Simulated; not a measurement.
The system is K2S.

```
K S
1.0
     0.00000    3.70694    3.70694
     3.70694    0.00000    3.70694
     3.70694    3.70694    0.00000
K S
2 1
Cartesian
  1.8535 1.8535 1.8535
  5.5604 5.5604 5.5604
  0.0000 0.0000 0.0000
```

The cell is a database's computed one.

* Program: an electronic-structure code
* Task: single point
* Functional: PBE
* Potentials or basis: built-in PAW
* Cutoff: 420 eV (not typed: the program's choice for these potentials)
* k mesh: 6 × 6 × 6
* Occupations: fermi-dirac, width 0.05 eV
* Spin: no spin polarisation

On this cell: pressure 0.4 GPa; largest force zero by symmetry; band gap on the k mesh 2.37 eV, indirect (least direct gap 2.57 eV).

The same run follows on a disturbed copy (atoms moved at random, drawn with an rms of 0.05 Å):

```
CELL_PARAMETERS angstrom
0.00000 3.70694 3.70694
3.70694 0.00000 3.70694
3.70694 3.70694 0.00000
ATOMIC_POSITIONS crystal
K 0.25583 0.23884 0.25856
K 0.74806 0.75261 0.75736
S 0.99121 0.01335 0.00183
```

Q: What changes?

A: The energy moves by +2.9 meV/atom; pressure 0.4 GPa; largest force 0.164 eV/Å; band gap on the k mesh 2.37 eV, indirect (least direct gap 2.55 eV).

Forces on the atoms (eV/Å):
```
K    0.092 -0.100  0.038
K   -0.004 -0.032  0.006
S   -0.088  0.131 -0.043
```

Stress tensor (GPa, compression positive):
```
 0.42  0.02 -0.06
 0.02  0.41  0.08
-0.06  0.08  0.42
```

A k mesh can miss the band edges.

Time and hardware: of two timed runs behind this (PBE single point; inputs of 3 atoms), the shorter took 0.84 s of wall time and the longer 7.8 s, on 2 threads of Arm Neoverse V1. Launch command: `dft run input.yaml --threads 2 --pin off --max-ram 5120MiB --backend cpu --events-out ev --progress --plain --runs-dir out`. The hosts were shared, so the times are rough. The program was a development build.
